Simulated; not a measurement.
**AgAu under changes of volume**

One of the cells (17.408 Å³/atom); the others are scaled copies at fixed shape and fractional positions:

```xyz
2
Lattice="1.4576 0.8415 4.7306 -1.4576 0.8415 4.7306 0.0000 -1.6831 4.7306" Properties=species:S:1:pos:R:3 pbc="T T T"
Au    0.0000    0.0000    7.0960
Ag    0.0000    0.0000    0.0000
```

The cell comes from a database or a generator and needn't be the stable form of this composition.

- Program: an electronic-structure code
- Functional: LDA
- Potentials or basis: built-in PAW
- Cutoff: 420 eV (not typed: the program's choice for these potentials)
- k mesh: 11 × 11 × 11
- Occupations: fermi-dirac, width 0.05 eV
- Spin: no spin polarisation

```tsv
volume (Å³/atom)	energy over the lowest point (meV/atom)	pressure (GPa)
16.364	0.00	-0.9
16.712	5.59	-4.1
17.060	17.63	-6.9
17.408	35.25	-9.3
17.756	?	?
18.104	84.20	-13.1
18.453	114.30	-14.6
```

**Question.** What does the run at 17.756 Å³/atom give?

**Answer.** Energy over the lowest point 57.66 meV/atom; pressure -11.3 GPa.

Worked out: A Birch-Murnaghan fit of order 3 (a polynomial in V^(-2/3)) to the other rows has its minimum at 16.27 Å³/atom, just outside them, with B0 = V·E''(V) = 168 GPa and B' = 5.9 at fixed shape and positions, which overstates the stiffness. It gives 57.67 meV/atom at 17.756 Å³/atom, against the run's 57.66, and -dE/dV = -11.3 GPa, against -11.3.

Energies are extrapolated to zero smearing.

Caveats: the PAW data sets come from PBE, with cores solved anew for the run's functional, which leaves a small shift of forces and pressure.

Timing: 7 timed runs behind this (LDA single point; inputs of 2 atoms) took 4.3 to 6.8 s of wall time each (median 4.6 s), on one thread of Intel Xeon at 2.3 GHz. Launch command: `dft run input.yaml --threads 1 --pin off --max-ram 3584MiB --backend cpu --events-out ev --progress --plain --runs-dir out`. The hosts were shared, and the program was a development build.
